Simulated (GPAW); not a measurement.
Runs of GPAW 26.7.0 on TiNb. Symmetry: Cmmm, No. 65, orthorhombic system. The conventional cell has a = 3.282 Å, b = 4.636 Å, c = 4.646 Å, α = 90.00°, β = 90.00°, γ = 90.00°. Nb (site symmetry mmm) is surrounded by 4 Nb at 2.84 Å and 4 Ti at 2.84 Å. Ti (site symmetry mmm) has 4 Ti at 2.84 Å and 4 Nb at 2.84 Å as nearest neighbours. The cell comes from a database or a generator and needn't be the stable form of this composition.

| level | gap on the mesh (eV) | pressure (GPa) | relaxed volume (Å³/atom) |
| --- | --- | --- | --- |
| PBEsol+D3(BJ)+ATM | none | 0.0 | 16.29 |
| PBEsol+D4 | none | 0.1 | (a) |
| PBEsol | none | 0.0 | (b) |
| PBEsol+D3 | none | 0.0 | 16.20 |
| PBEsol+D3(BJ) | none | 0.0 | 16.11 |

Alike in all rows: task relaxation of cell and atoms; potentials or basis PAW data sets generated in the run's folder for this functional, pw; no spin polarisation; cell relaxed; k mesh 7 × 7 × 4; cutoff (eV) 600; smearing fermi-dirac 0.05 eV.

Fill in the values left out.

(a) 16.72; (b) 16.90.

Caveats: the real-space grid changes only in steps as the cell moves; pairwise dispersion overbinds metals, which lowers pressure and volume (some runs).

A k mesh can miss the band edges, and the runs leave out spin-orbit coupling on Nb.

A gap of «none» marks a metal or a gap under the smearing width.

Cost: 5 timed runs behind this (inputs of 2 atoms) needed 82 s to 5.7 min of wall time each (median 3 min), on one thread of Arm Neoverse V2. Among them: PBEsol cell relaxation, 82 s; PBEsol+D3(BJ) cell relaxation, 3 min; PBEsol+D3 cell relaxation, 3 min; PBEsol+D4 cell relaxation, 5.7 min. The times give a sense of scale, and aren't a controlled comparison. The hosts were shared with other jobs.
